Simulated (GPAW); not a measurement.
Crystal: MnAu.

```
CELL_PARAMETERS angstrom
3.20776 0.00000 0.00000
0.00000 3.20776 0.00000
0.00000 0.00000 3.20776
ATOMIC_POSITIONS crystal
Au 0.00000 0.00000 0.00000
Mn 0.50000 0.50000 0.50000
```

The cell comes from a database or a generator and needn't be the stable form of this composition.

Base run:

```yaml
Program: GPAW 26.7.0
Functional: PBEsol
Potentials_or_basis: PAW data sets generated in the run's folder for this functional
Cutoff: 600 eV
Basis: pw
k_mesh: 8 × 8 × 8
Occupations: fermi-dirac, width 0.05 eV
Spin: collinear spin, ferromagnetic start
Starting_moments: "[0.0, 4.0] μB"
```

Its results: pressure -5.2 GPa; net moment 4.03 μB per cell; site moments Au +0.06; Mn +3.75 μB.

Question: The run is repeated on the same cell with these changes: hubbard terms from none to Au d U = 8 eV. What comes out?

Answer: Pressure -3.7 GPa; net moment 4.11 μB per cell; site moments Au +0.03; Mn +3.82 μB.

Caveats: with these Cu and Au data sets, volumes or pressures lay over 1.5 % or 2 GPa off other programs in two to four cells of ten; the U is typed as a test and isn't derived for this compound (some runs).

Wall times with 2 atoms in the input: PBEsol+U band structure, 71 s; PBEsol band structure, 74 s. They ran on one thread of Arm Neoverse V2. Each time covers all that its run computed. The hosts were shared, so the times are rough.
